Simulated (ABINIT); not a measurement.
Runs of ABINIT 10.8.3 (patched build) on SbAs. Symmetry: R3m, No. 160, trigonal system. The conventional cell has a = 4.065 Å, b = 4.065 Å, c = 11.150 Å, α = 90.00°, β = 90.00°, γ = 120.00°. Around Sb (site symmetry 3m) lie 3 As at 2.73 Å. As (site symmetry 3m) has 3 Sb at 2.73 Å as nearest neighbours. The cell is a database's computed one.

```tsv
task	level	potentials or basis	k mesh	cutoff (eV)	stop of the response cycle (tolvrs)	acoustic sum rule (asr)	bands in the sums	broadening (eV)	scissor shift (eV)	gap on the mesh (eV)	pressure (GPa)	largest force (eV/Å)
phonons	PBEsol	PseudoDojo NC SR PBEsol v0.4.1 standard	6 × 6 × 6	1034	1e-10	2	-	-	-	none	-2.7	0.07
single point	PBEsol	PseudoDojo NC SR PBEsol v0.4.1 standard	6 × 6 × 6	1034	-	-	-	-	-	none	-2.7	0.07
optical spectrum	LDA	PseudoDojo NC SR LDA v0.4.1 standard	8 × 8 × 8	1143	-	-	23	0.2	0	none	(a)	0.01
single point	LDA	PseudoDojo NC SR LDA v0.4.1 standard	6 × 6 × 6	1143	-	-	-	-	-	none	-3.1	0.04
```

Alike in all rows: no spin polarisation; cell as given; smearing fermi-dirac 0.05 eV.

Estimate the missing entries.

(a) -3.0.

Caveats: the mesh is coarse for a metal's response (some runs); the intraband (Drude) term is left out (some runs); spectra need much finer meshes, so this one isn't converged (some runs); independent-particle spectra lack excitons (some runs).

A k mesh can miss the band edges, and the runs leave out spin-orbit coupling on As, Sb.

A gap of «none» marks a metal or a gap under the smearing width.

Timing: 4 timed runs behind this took 27 s to 11 min of wall time each, on 1 to 4 threads or MPI ranks of Arm Neoverse V1 or Arm Neoverse V2. Of these: PBEsol single point (2 atoms), 27 s on 4 MPI ranks; LDA single point (2 atoms), 2 min on one thread; PBEsol phonon run, 2.8 min on 4 MPI ranks. Each time covers all that its run computed. The hosts were shared with other jobs, which can slow a run.
